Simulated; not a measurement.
Born–Oppenheimer molecular dynamics of a 20-atom Ga2S3 cell at 25.60 Å³/atom, computed with an electronic-structure code: Langevin thermostat at 2200 K, 243 steps of 3.0 fs, friction 0.005 1/fs. The run is short and the cell small, so it isn't an equilibrium average.

```yaml
crystal:
  lattice:
    - [7.510593, 0.15119, -0.150505]
    - [0.15119, 8.192569, -0.108313]
    - [-0.150505, -0.108313, 8.328364]
  atoms:
    - { symbol: Ga, position: [0.5954950933, 0.78664482, 0.8637585087] }
    - { symbol: Ga, position: [0.3585349979, 0.1548750683, 0.9089664919] }
    - { symbol: Ga, position: [0.4767893449, 0.3550741505, 0.370199889] }
    - { symbol: Ga, position: [0.0250362917, 0.1151219417, 0.3254931039] }
    - { symbol: Ga, position: [0.8182883758, 0.3246339304, 0.8232678955] }
    - { symbol: Ga, position: [0.4738028618, 0.5849204667, 0.1472693223] }
    - { symbol: Ga, position: [0.0743822807, 0.6514421973, 0.23434356] }
    - { symbol: Ga, position: [0.9580657524, 0.5458710136, 0.5232688538] }
    - { symbol: S, position: [0.1128458176, 0.9565912495, 0.973835814] }
    - { symbol: S, position: [0.4547991378, 0.8203392949, 0.2404111192] }
    - { symbol: S, position: [0.2670280028, 0.1728239652, 0.1655042594] }
    - { symbol: S, position: [0.6100662146, 0.0301810293, 0.8263324951] }
    - { symbol: S, position: [0.3070711609, 0.2285427354, 0.5753660233] }
    - { symbol: S, position: [0.7863571584, 0.3007505328, 0.485402052] }
    - { symbol: S, position: [0.9260765444, 0.880588005, 0.3279849849] }
    - { symbol: S, position: [0.2102775738, 0.8912803525, 0.7931670197] }
    - { symbol: S, position: [0.8446073552, 0.5588090089, 0.0775530592] }
    - { symbol: S, position: [0.5228161413, 0.427489444, 0.8986361327] }
    - { symbol: S, position: [0.1887485801, 0.4753700097, 0.6718011455] }
    - { symbol: S, position: [0.8271747921, 0.6605269022, 0.7477885166] }
  symmetry: { detect: false }
basis:
  ecutwfc: 420
  xc_grid: 1
kpoints:
  mp_grid: { grid: [1, 1, 1], shift: [0.0, 0.0, 0.0] }
hamiltonian:
  xc: pbe
scf:
  occupations: { method: fermi_dirac, width: 0.1896 }
  lower_state_search: "off"
  convergence: { dr2_threshold: 1.0e-05 }
output:
  forces: true
  stress: true
md:
  timestep: 3.0
  n_steps: 243
  ensemble: nvt_langevin
  friction: 0.005
  temperature: 2200.0
  initial_velocities: maxwell_boltzmann
  seed: 58571
```

```bash
dft run input.yaml --threads 2 --pin off --max-ram 5120MiB --backend cpu --events-out ev --progress --plain --runs-dir out
```

Theory: DFT PBE, scalar-relativistic, plane waves, PAW.

6 frames, positions in Å (not wrapped into the cell) and forces in eV/Å:

```xyz
20
Lattice="7.511 0.151 -0.151 0.151 8.193 -0.108 -0.151 -0.108 8.328" Properties=species:S:1:pos:R:3:forces:R:3 pbc="T T T" time_fs=0.0 temperature_K=2090 free_energy_over_first_frame_eV=0.000
Ga    4.461    6.441    7.019   -0.810   -3.140    0.600
Ga    2.579    1.225    7.499    0.900    1.750   -0.760
Ga    3.579    2.941    2.973    0.010   -0.040   -0.200
Ga    0.156    0.912    2.695    0.460    1.630    1.000
Ga    6.071    2.694    6.698    0.090    0.540    0.430
Ga    3.625    4.848    1.092    0.970   -2.140   -0.360
Ga    0.622    5.323    1.870   -0.030   -0.240    0.330
Ga    7.199    4.560    4.155   -1.400    0.230   -1.660
S     0.846    7.749    7.990   -4.510    0.680    6.510
S     3.504    6.763    1.845   -0.730    0.680   -0.070
S     2.007    1.438    1.319    0.450    1.010    0.730
S     4.462    0.250    6.787    0.970    3.010   -0.270
S     2.254    1.856    4.721   -1.250    1.380    0.210
S     5.878    2.530    3.892    0.560    0.060   -0.650
S     7.039    7.319    2.497   -1.060   -0.360    0.530
S     1.595    7.248    6.478    3.610   -2.080   -6.690
S     6.416    4.697    0.458    0.280   -0.600   -0.120
S     3.856    3.484    7.359   -1.250    0.000    0.660
S     1.388    3.850    5.515    2.070   -1.880    0.350
S     6.200    5.455    6.032    0.680   -0.480   -0.560
20
Lattice="7.511 0.151 -0.151 0.151 8.193 -0.108 -0.151 -0.108 8.328" Properties=species:S:1:pos:R:3:forces:R:3 pbc="T T T" time_fs=147.0 temperature_K=2921 free_energy_over_first_frame_eV=-3.081
Ga    2.757    6.053    5.877   -0.130   -0.170    0.170
Ga    2.902    1.802    7.083   -0.850   -1.590   -0.550
Ga    4.253    1.827    2.813   -2.430    0.250   -1.220
Ga    0.901    0.641    3.318    1.520    1.260   -0.570
Ga    6.348    3.431    7.260   -0.250   -0.710   -0.650
Ga    4.558    4.198    1.582    0.000   -0.140    1.140
Ga    0.754    5.435    2.884    0.510    0.530   -0.550
Ga    6.299    4.238    3.556   -0.040    0.390   -0.090
S    -0.307    7.937    7.849    0.290    0.270   -0.270
S     3.480    6.044    2.259   -1.310   -0.240    0.650
S     2.529    0.658    1.396    0.340    0.520    1.360
S     5.406    1.283    7.522    0.250    0.210   -0.060
S     2.364    2.139    4.532    0.550   -0.500    0.240
S     6.387    2.051    3.239    1.330   -0.600    0.180
S     6.992    7.538    2.822    0.250   -1.310    0.300
S     1.136    8.414    6.400    0.000   -0.150    0.300
S     6.718    4.667    0.768    0.290    0.490    0.210
S     3.248    3.665    8.107   -0.840    0.890   -1.850
S     0.293    3.740    5.592    0.380    0.740    0.780
S     5.824    5.088    5.604    0.140   -0.140    0.470
20
Lattice="7.511 0.151 -0.151 0.151 8.193 -0.108 -0.151 -0.108 8.328" Properties=species:S:1:pos:R:3:forces:R:3 pbc="T T T" time_fs=291.0 temperature_K=2031 free_energy_over_first_frame_eV=-1.397
Ga    2.019    5.786    5.333    0.850    0.120   -0.130
Ga    2.006    2.174    7.331    0.290   -0.090   -0.160
Ga    4.294    1.332    2.458   -0.260    0.320   -0.150
Ga    1.537    1.121    3.084   -2.760   -0.320   -0.740
Ga    6.583    3.674    7.620   -0.880   -0.170   -0.370
Ga    3.846    3.982    1.403   -0.460    0.210    1.180
Ga    0.455    5.842    2.493    0.720    0.110   -0.030
Ga    6.085    3.719    4.213    0.140    0.630    1.400
S    -0.491    7.758    7.432   -0.940    1.530    0.310
S     2.797    5.984    2.654   -0.140   -1.390   -0.600
S     1.687    0.653    1.004    0.940    0.260   -0.010
S     5.623    1.534    7.667    0.120   -1.130   -0.200
S     2.867    0.815    4.616    1.640    0.530    1.240
S     6.538    2.250    2.721    1.130   -1.590    0.020
S     7.792    7.202    4.249   -1.670   -0.140   -1.090
S     1.037    8.391    6.239    0.620    0.340    0.260
S     6.317    4.790    1.279    1.420    1.580   -0.190
S     3.923    4.548    7.531    0.160   -0.740   -0.750
S     0.441    3.970    5.961   -0.660   -0.510    0.310
S     4.357    4.668    5.202   -0.250    0.450   -0.300
20
Lattice="7.511 0.151 -0.151 0.151 8.193 -0.108 -0.151 -0.108 8.328" Properties=species:S:1:pos:R:3:forces:R:3 pbc="T T T" time_fs=438.0 temperature_K=2127 free_energy_over_first_frame_eV=-1.596
Ga    2.551    6.718    5.202   -0.050   -0.330   -0.090
Ga    1.995    1.758    6.840   -0.330    0.520    0.320
Ga    4.418    1.280    2.909    0.130   -0.450   -0.110
Ga    1.279    1.009    2.672   -0.910   -0.850   -1.140
Ga    5.932    3.725    8.183    1.190    2.080   -1.040
Ga    2.852    3.350    2.118    0.290    1.600    0.240
Ga    0.515    6.675    2.107    0.850    0.290   -0.650
Ga    6.289    4.012    4.317    0.310   -0.580    1.160
S    -0.731    8.192    7.243    0.710   -0.230   -0.260
S     2.692    5.922    2.094   -1.070   -0.470    0.600
S     3.090    0.766    1.013   -0.990    0.660    0.060
S     5.499    1.521    8.099   -1.030   -0.760    0.050
S     2.492    1.223    4.513    0.970   -0.600    0.110
S     7.022    3.078    2.271    0.000   -0.030    0.260
S     6.204    7.418    3.400   -0.760   -0.520    0.320
S    -0.323    8.307    5.034    0.440    0.760    0.400
S     6.456    6.573    0.395    0.040   -1.510    0.030
S     4.530    5.136    6.667    0.120   -1.290    0.140
S     0.163    3.554    6.428    0.080    0.290    0.210
S     4.250    3.353    5.492    0.010    1.400   -0.610
20
Lattice="7.511 0.151 -0.151 0.151 8.193 -0.108 -0.151 -0.108 8.328" Properties=species:S:1:pos:R:3:forces:R:3 pbc="T T T" time_fs=582.0 temperature_K=1833 free_energy_over_first_frame_eV=-1.419
Ga    3.901    6.794    5.353   -0.160    0.950    0.460
Ga    2.492    1.141    7.412    0.470   -0.610   -3.750
Ga    4.587    0.751    3.047   -0.230    0.300    0.620
Ga    0.546    0.600    2.899    0.200    0.240   -0.020
Ga    6.501    3.394    7.970   -1.200    0.710    0.990
Ga    1.880    3.486    2.488   -0.250    0.990    0.440
Ga   -0.286    6.544    1.566    1.590    0.300    0.390
Ga    6.793    3.371    4.998   -0.230   -0.490    1.000
S    -1.009    8.387    7.476    1.110   -2.640   -4.020
S     2.028    5.853    1.672   -1.500   -1.180    0.840
S     2.104    1.791    1.016   -0.370    0.110    3.050
S     5.617    1.250    8.852   -1.760    2.830    3.280
S     2.146    1.570    4.438    0.140    0.100   -0.950
S     6.651    2.950    2.891    0.640   -0.260   -1.240
S     5.134    6.562    3.312    0.400    0.500   -0.080
S    -2.289    9.581    5.730    0.760   -0.330   -0.140
S     5.538    5.258    1.231    0.700   -0.210   -1.220
S     4.032    4.438    6.935    0.020   -0.310    2.870
S     0.861    3.394    6.794   -0.970    0.090   -0.620
S     4.621    4.459    5.120    0.640   -1.100   -1.930
20
Lattice="7.511 0.151 -0.151 0.151 8.193 -0.108 -0.151 -0.108 8.328" Properties=species:S:1:pos:R:3:forces:R:3 pbc="T T T" time_fs=729.0 temperature_K=3057 free_energy_over_first_frame_eV=-1.749
Ga    4.735    6.383    6.564   -0.240    4.210    3.190
Ga    2.565    1.571    6.743    0.120    0.010    0.340
Ga    4.005    0.581    2.852    0.810   -0.250    0.190
Ga    1.109    0.251    1.989   -0.140    0.270    0.170
Ga    6.369    3.418    8.447   -0.530   -0.060    1.030
Ga    1.353    3.729    2.997   -0.200   -1.400   -0.840
Ga   -0.610    6.327    1.767    0.110    2.070    1.350
Ga    6.790    2.416    4.884   -1.540   -0.450    0.140
S    -2.204    8.677    7.558    0.300   -1.310   -1.420
S     1.379    5.692    2.141    1.950    1.070    0.250
S     2.613    2.162    1.547   -0.270   -0.010   -0.430
S     5.564    1.049    9.478    0.540   -1.550    0.840
S     1.352    1.910    4.219    0.770   -0.570    0.000
S     5.871    3.940    2.467    1.530   -1.450    0.660
S     4.007    6.622    3.708   -0.620    0.370   -0.650
S    -1.744    8.386    4.624    0.090    1.860    0.170
S     5.339    5.582    0.657   -2.650    0.430   -2.930
S     4.790    3.005    6.817   -1.330    0.180   -0.280
S     0.373    2.729    7.025    0.620    0.200    0.630
S     4.965    4.710    5.513    0.670   -3.620   -2.420
```

Over the second half the temperature averages 2269 K and the pressure (kinetic part included, positive in compression) 3.0 GPa. Mean square displacements at the end: Ga 3.79 Å², S 4.68 Å² (from the start of this run, the atoms' common shift taken off).

One k point is coarse for so small a cell, so forces and above all the pressure are rough.

Time: 8.1 min on 2 threads of Arm Neoverse V1, on a shared host, peak memory 0.59 GiB.